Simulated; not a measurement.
# ThMn$_{12}$: reading a single point

```
CELL_PARAMETERS angstrom
0.00000 0.00000 4.92097
4.34437 -4.34437 2.46049
4.34437 4.34437 -2.46049
ATOMIC_POSITIONS crystal
Mn 0.50000 0.77700 0.77700
Mn 0.27700 0.22300 0.77700
Mn 0.50000 0.22300 0.22300
Mn 0.72300 0.77700 0.22300
Th 0.00000 0.00000 0.00000
Mn 0.50000 0.00000 0.50000
Mn 0.50000 0.50000 0.00000
Mn 0.00000 0.00000 0.50000
Mn 0.00000 0.50000 0.00000
Mn 0.00000 0.36100 0.36100
Mn 0.36100 0.63900 0.36100
Mn 0.00000 0.63900 0.63900
Mn 0.63900 0.36100 0.63900
```

Single point with PBE, no spin polarisation. Cutoff 420 eV, PAW datasets, 8×8×8 Γ-centred k mesh, fermi-dirac filling (width 0.1 eV).

(1) Is it stable against the elements?

(2) What does the stress say?

(3) What happens at the Fermi level?

(4) Give the Bader charges.

Origin: a database entry at a rescaled volume. Caveats: no spin polarisation, so a magnetic state may lie lower; atoms or cell far from equilibrium.

## Answers

(1) 0.26 eV an atom against the elements' usual phases (free molecules for gases, crystals otherwise, with no correction for O₂ or N₂), so at this geometry it isn't bound against them. Relaxing would lower it.

(2) The pressure is -25.3 GPa (compression positive), so with the atoms held at these fractions the cell would first shrink; the forces are large, so a full relaxation may end otherwise. The principal stresses -27.3, -24.2, -24.2 GPa differ, so its shape would change too.

(3) It is a metal, with about 26 states/eV a cell as the mean within 0.25 eV of the Fermi level, mostly Mn d (94 %).

(4) Bader charges in e: Th +1.49, Mn -0.20 to +0.00. In the mean Th gives up most and Mn takes most.

Timing: the run behind this (13 atoms in its input) took 3.8 min (wall time) on one thread (processor not recorded). The program was a development build.
